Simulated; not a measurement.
# Two inputs for YSbPb2O6

Cell: an entry of the Crystallography Open Database (COD), atoms as given.

```cif
data_YSbPb2O6
_symmetry_space_group_name_H-M 'C2/c'
_symmetry_Int_Tables_number 15
_cell_length_a 10.1966
_cell_length_b 5.8383
_cell_length_c 10.1659
_cell_angle_alpha 90.000
_cell_angle_beta 108.683
_cell_angle_gamma 90.000
loop_
_atom_site_label
_atom_site_type_symbol
_atom_site_symmetry_multiplicity
_atom_site_Wyckoff_symbol
_atom_site_fract_x
_atom_site_fract_y
_atom_site_fract_z
Y Y 4 e 0.5000 0.7520 0.7500
Sb Sb 4 d 0.2500 0.2500 0.5000
Pb Pb 8 f 0.6314 0.2824 0.6269
O9 O 8 f 0.6025 0.7096 0.5885
O13 O 8 f 0.1469 0.0370 0.3517
O17 O 8 f 0.3451 0.0145 0.1156
```

One atom of each set is listed; the run and its k-mesh use a cell of 20 atoms with edges of 5.87, 5.87, 10.17 Å.

Reference run. All values are calculated (DFT, PBE, plane waves and PAW, scalar-relativistic, 420 eV cutoff, Γ-centred 5×5×3 k-points, Fermi–Dirac smearing 0.02 eV), not measured.

Question: The input is changed as follows: `scf.algorithm`: not typed → direct_min; `hamiltonian.xc`: pbe → pbesol; `basis.ecutwfc`: not typed → 400 eV. What happens to V_zz (10²¹ V/m²) and η?

Answer: 

| site | V_zz reference | η reference | V_zz changed | η changed |
| --- | --- | --- | --- | --- |
| Y | 2.90 | 0.49 | 2.86 | 0.48 |
| Sb | 3.54 | 0.71 | 3.53 | 0.70 |
| Pb | -12.64 | 0.21 | -12.46 | 0.20 |
| O9 | 6.04 | 0.32 | 5.91 | 0.32 |
| O13 | 6.53 | 0.26 | 6.38 | 0.26 |
| O17 | 5.84 | 0.40 | 5.71 | 0.40 |

The largest change of V_zz is on Pb, from -12.64 to -12.46. In per cent, |V_zz| changes by -2 on Y, 0 on Sb, -1 on Pb, -2 on O (all sites that start above 0.5). SCF iterations: 6 and 8. New warnings: cutoff below recommended. In the changed run the cutoff of 400 eV lies below the one recommended for these PAW files, yet the gradients stay close to the reference.

On the reference run: At this cell the PBE pressure is 6 GPa, so with PBE the cell would grow if it were relaxed. The largest force is 0.4 eV/Å, so the atoms aren't at the calculated equilibrium and relaxing them would move these values. Spin–orbit coupling is left out, which by the program's warning shifts gradients at and beside heavy atoms such as Pb by some per cent, and by up to a factor of two. With these PAW files V_zz is typically within 2 to 3 % of all-electron values, but misses above 10 % occur on Sb.

Time and hardware: of two timed runs behind this (inputs of 20 atoms), the shorter took 82 s of wall time and the longer 6.3 min, on one thread of Arm Neoverse V1. Launch command: `dft run input.yaml --threads 1 --pin off --max-ram 3072MiB --backend cpu --events-out ev --progress --plain --runs-dir out`. The hosts were shared, so the times are rough. The program was a development build.
